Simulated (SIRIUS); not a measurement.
Runs of SIRIUS 7.10.0 on CsI. The structure is cubic, space group Fm-3m (No. 225). Conventional cell: a = 7.810 Å, b = 7.810 Å, c = 7.810 Å, α = 90.00°, β = 90.00°, γ = 90.00°. Cs (site symmetry m-3m) is surrounded by 6 I at 3.91 Å. I (site symmetry m-3m) has 6 Cs at 3.91 Å as nearest neighbours. The cell comes from a database or a generator and needn't be the stable form of this composition.

```tsv
task	radial cutoff for the potentials' integrals	energy tol	density tol	mixer	mixing beta	gap on the mesh (eV)	pressure (GPa)	V0 of scaled cells (Å³/atom)	B0 (GPa)
equation of state	6.5 bohr	-	-	-	-	-	-	60.54	8
single point	6.5 bohr	1e-08 Ha	1e-06	anderson	0.7	3.90	0.1	-	-
single point	-	1e-08 Ha	1e-06	anderson	0.7	3.90	0.1	-	-
equation of state	-	-	-	-	-	-	-	(a)	8
```

Alike in all rows: level PBE; potentials or basis PseudoDojo 0.4.1 PBE standard (scalar relativistic); no spin polarisation; cell as given; k mesh 6 × 6 × 6; cutoff (eV) 960; smearing fermi-dirac 0.05 eV.

Question: Fill in the values left out.

Answer: (a) 60.53.

Caveats: spin-orbit coupling is left out, which moves the levels of the heavy elements (some runs).

A k mesh can miss the band edges, and the runs leave out spin-orbit coupling on Cs, I.

Wall time of the runs with 2 atoms in the input: PBE single point (2 runs), 53 to 87 s each; PBE equation of state (2 runs), 6.3 to 9.4 min each. They ran on one thread of Arm Neoverse V2. The times give a sense of scale, and aren't a controlled comparison. The hosts were shared with other jobs.
